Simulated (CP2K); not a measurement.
An input for CP2K 2026.2 (YbAl3):

File ybal3_scf.inp:

```
&GLOBAL
  PROJECT ybal3_scf
  RUN_TYPE ENERGY_FORCE
  PRINT_LEVEL LOW
&END GLOBAL
&FORCE_EVAL
  METHOD QS
  STRESS_TENSOR ANALYTICAL
  &DFT
    BASIS_SET_FILE_NAME BASIS_MOLOPT_UCL
    BASIS_SET_FILE_NAME BASIS_MOLOPT_UZH
    POTENTIAL_FILE_NAME GTH_POTENTIALS
    UKS T
    MULTIPLICITY 4
    &MGRID
      CUTOFF 450
      REL_CUTOFF 60
      NGRIDS 5
    &END MGRID
    &QS
      METHOD GPW
      EPS_DEFAULT 1.0E-10
    &END QS
    &KPOINTS
      SCHEME MONKHORST-PACK 6 6 6
      GAMMA_CENTERED T
      SYMMETRY T
      SYMMETRY_BACKEND SPGLIB
    &END KPOINTS
    &SCF
      SCF_GUESS ATOMIC
      EPS_SCF 1.0E-6
      MAX_SCF 150
      ADDED_MOS 19 22
      CHOLESKY OFF
      EPS_EIGVAL 1.0E-7
      &DIAGONALIZATION ON
        ALGORITHM STANDARD
      &END DIAGONALIZATION
      &MIXING ON
        METHOD PULAY_MIXING
        ALPHA 0.4
        BETA 1.5
        NBUFFER 6
      &END MIXING
      &SMEAR ON
        METHOD FERMI_DIRAC
        ELECTRONIC_TEMPERATURE 580.23
      &END SMEAR
    &END SCF
    &XC
      &XC_FUNCTIONAL
        &PBE
          PARAMETRIZATION PBESOL
        &END PBE
      &END XC_FUNCTIONAL
    &END XC
    &PRINT
      &KPOINTS ON
      &END KPOINTS
      &MULLIKEN ON
      &END MULLIKEN
      &MO ON
        ENERGIES T
        OCCUPATION_NUMBERS T
        &EACH
          QS_SCF 0
        &END EACH
        ADD_LAST NUMERIC
      &END MO
    &END PRINT
  &END DFT
  &SUBSYS
    &CELL
      A 4.2921000000 0.0000000000 0.0000000000
      B 0.0000000000 4.2921000000 0.0000000000
      C 0.0000000000 0.0000000000 4.2921000000
      PERIODIC XYZ
    &END CELL
    &COORD
      Yb  0.0000000000 0.0000000000 0.0000000000
      Al  2.1460500000 0.0000000000 2.1460500000
      Al  2.1460500000 2.1460500000 0.0000000000
      Al  0.0000000000 2.1460500000 2.1460500000
    &END COORD
    &KIND Yb
      BASIS_SET DZVP-MOLOPT-SR-GTH-q24
      POTENTIAL GTH-PBE-q24
      MAGNETIZATION 2.5
    &END KIND
    &KIND Al
      BASIS_SET DZVP-MOLOPT-PBE-GTH-q3
      POTENTIAL GTH-PBE-q3
      POTENTIAL_FILE_NAME POTENTIAL_UZH
    &END KIND
    &PRINT
      &ATOMIC_COORDINATES ON
      &END ATOMIC_COORDINATES
      &CELL ON
      &END CELL
    &END PRINT
  &END SUBSYS
  &PRINT
    &FORCES ON
    &END FORCES
    &STRESS_TENSOR ON
    &END STRESS_TENSOR
  &END PRINT
&END FORCE_EVAL
```

Potentials or basis: GTH_POTENTIALS Yb GTH-PBE-q24; POTENTIAL_UZH Al GTH-PBE-q3; DZVP-MOLOPT-SR-GTH, DZVP-MOLOPT-PBE-GTH basis.

The run is started by

```bash
$ OMP_NUM_THREADS=1 mpirun -n 4 cp2k.psmp -i ybal3_scf.inp -o ybal3_scf.out
```

Task: How does this run end?

Result: The run stopped without a result. It printed:

ybal3_scf.out:

```text

 CP2K| version string:                                       CP2K version 2026.2
 CP2K| Input file name                                             ybal3_scf.inp

 GLOBAL| Force Environment number                                              1
 GLOBAL| Basis set file name                                    BASIS_MOLOPT_UCL
 GLOBAL| Potential file name                                      GTH_POTENTIALS
 GLOBAL| MM Potential file name                                     MM_POTENTIAL
 GLOBAL| Coordinate file name                                      __STD_INPUT__
 GLOBAL| Method name                                                        CP2K
[... 36 lines left out ...]
 *******************************************************************************
 *   ___                                                                       *
 *  /   \                                                                      *
 * [ABORT]                                                                     *
 *  \___/        Magnetization value cannot be imposed for this atom type      *
 *    |                                                                        *
 *  O/|                                                                        *
 * /| |                                                                        *
 * / \                                                    qs_kind_types.F:3524 *
 *******************************************************************************

 ===== Routine Calling Stack =====

            1 CP2K
```

Time and hardware: the PBEsol single point behind this (4 atoms in its input) lasted 1.4 s of wall time on 4 MPI ranks of Intel Xeon Platinum 8259CL (Skylake/Cascade Lake). The host was shared with other jobs, which can slow a run.
